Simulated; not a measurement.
Write the native input for the program that does the following.

- Task: relaxation of cell and atoms
- Functional: LDA
- Potentials or basis: built-in PAW
- Cutoff: 420 eV (not typed: the program's choice for these potentials)
- k mesh: 5 × 5 × 5
- Occupations: fermi-dirac, width 0.05 eV
- Spin: no spin polarisation

Crystal: La3AlN.

```
La Al N
1.0
     5.09752    0.00000    0.00000
     0.00000    5.09752    0.00000
     0.00000    0.00000    5.09752
La Al N
3 1 1
Direct
  0.50000 0.00000 0.50000
  0.00000 0.50000 0.50000
  0.50000 0.50000 0.00000
  0.00000 0.00000 0.00000
  0.50000 0.50000 0.50000
```

The cell comes from a database or a generator and needn't be the stable form of this composition.

The input as run:

input.yaml

```yaml
crystal:
  lattice:
    - [5.0975180767, 0.0, 0.0]
    - [0.0, 5.0975180767, 0.0]
    - [0.0, 0.0, 5.0975180767]
  atoms:
    - { symbol: La, position: [0.5, 0.0, 0.5] }
    - { symbol: La, position: [0.0, 0.5, 0.5] }
    - { symbol: La, position: [0.5, 0.5, 0.0] }
    - { symbol: Al, position: [0.0, 0.0, 0.0] }
    - { symbol: "N", position: [0.5, 0.5, 0.5] }
hamiltonian:
  xc: lda
  pseudopotentials: { kind: paw }
kpoints:
  mp_grid: { grid: [5, 5, 5] }
scf:
  occupations: { method: fermi_dirac, width: 0.05 }
output:
  forces: true
  stress: true
  eigenvalues: true
relax:
  f_tol: 0.01
  max_steps: 40
  cell: { stress_tol: 0.05 }
```

Potentials or basis: built-in PAW.

The run is started by

```sh
$ dft run input.yaml --threads 2 --pin off --max-ram 5632MiB --backend cpu --events-out ev --progress --plain --runs-dir out
```

It gave:

```
Relaxed volume                         : 24.81 Å³/atom
Relaxed cell                           : a = 4.987 Å, b = 4.987 Å, c = 4.987 Å, α = 90.00°, β = 90.00°, γ = 90.00°
Space group after relaxing (to 0.05 Å) : Pm-3m (No. 221)
Energy gained by relaxing              : 24.0 meV/atom
Ionic steps                            : 6
Pressure after relaxing                : 0.0 GPa
Band gap on the k mesh                 : none (metal or under the smearing width)
```

Caveat: the plane-wave basis is chosen anew once the cell has moved, so the energies of steps on either side of that aren't comparable; the PAW data sets come from PBE, with cores solved anew for the run's functional, which leaves a small shift of forces and pressure.

Wall time 34 s on 2 threads of Intel(R) Xeon(R) Processor @ 2.50GHz (Skylake/Cascade Lake), with other jobs on the host, peak memory 0.42 GiB.
